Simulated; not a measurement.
## An elastic constant from a strain scan in Al2O3

Computed with an electronic-structure code, DFT PBE+D3(BJ), scalar-relativistic, plane waves, PAW. Cutoff 420 eV, Γ-centred 12×12×4 k-points, Gaussian smearing of 0.05 eV. No spin polarisation. Energies are free energies at this smearing, counted from the undisturbed cell; pressure is positive in compression.

Reference structure (relaxed at this level; this form isn't the usual structure):

```
CELL_PARAMETERS angstrom
2.99632 0.00000 0.00000
-1.49816 2.59489 0.00000
0.00000 0.00000 7.44895
ATOMIC_POSITIONS crystal
Al 0.00000 0.00000 0.27529
Al 0.00000 0.00000 0.72471
O 0.33333 0.66667 0.19534
O 0.66667 0.33333 0.80466
O 0.00000 0.00000 0.50000
```

The cell is strained by ε times the Voigt pattern (1, 0, 0, 0, 0, 0) (xx, yy, zz, yz, xz, xy; engineering shear) with fractional coordinates fixed. The cell holds 5 atoms in V0 = 57.92 Å³. The stress column is τ = (1/V0) dE/dε, got from the stress tensor σ (compression positive) at each point as −det(1 + εP) σ : P(1 + εP)⁻¹, with P the pattern as a tensor.

```
      ε  ΔE (meV/atom)  τ (GPa)
-0.1000        160.182  -49.897
-0.0750         84.640  -34.121
-0.0500         35.366  -20.768
-0.0250          8.306   -9.489
 0.0000          0.000    0.006
 0.0250          7.400    7.969
 0.0500         27.991   14.615
 0.0750         59.552   20.125
 0.0875         78.829   22.503
 0.1000              ?        ?
```

Task: Which combination of elastic constants does this scan measure, and how large is it?

Result: For small ε, τ = τ0 + Kε with K = pᵀCp, which for this pattern is C11 in the Cartesian frame shown. The parabola through τ at ε = -0.0250, 0 and 0.0250 has slope K = 349 GPa at zero. The energies per cell, E = NΔE, of the same two points give K = 2[E(ε₊)/ε₊ − E(ε₋)/ε₋]/[(ε₊ − ε₋)V0] = 348 GPa, in agreement. These are clamped-ion values.

Task: Predict the withheld row at ε = 0.1000 from the harmonic law, and compare.

Result: ΔE = V0(τ0 ε + Kε²/2)/N = 126.255 meV/atom and τ = 34.92 GPa. The calculation gives 100.151 meV/atom and 24.65 GPa: the energy lies 21 % below the harmonic value, as bonds soften when stretched.

Forces appear on the atoms along this scan, and letting them relax would lower the energy and soften the response.

Cost: 10 runs of about 1.2 core-minutes in all, on Arm Neoverse V2 (shared hosts).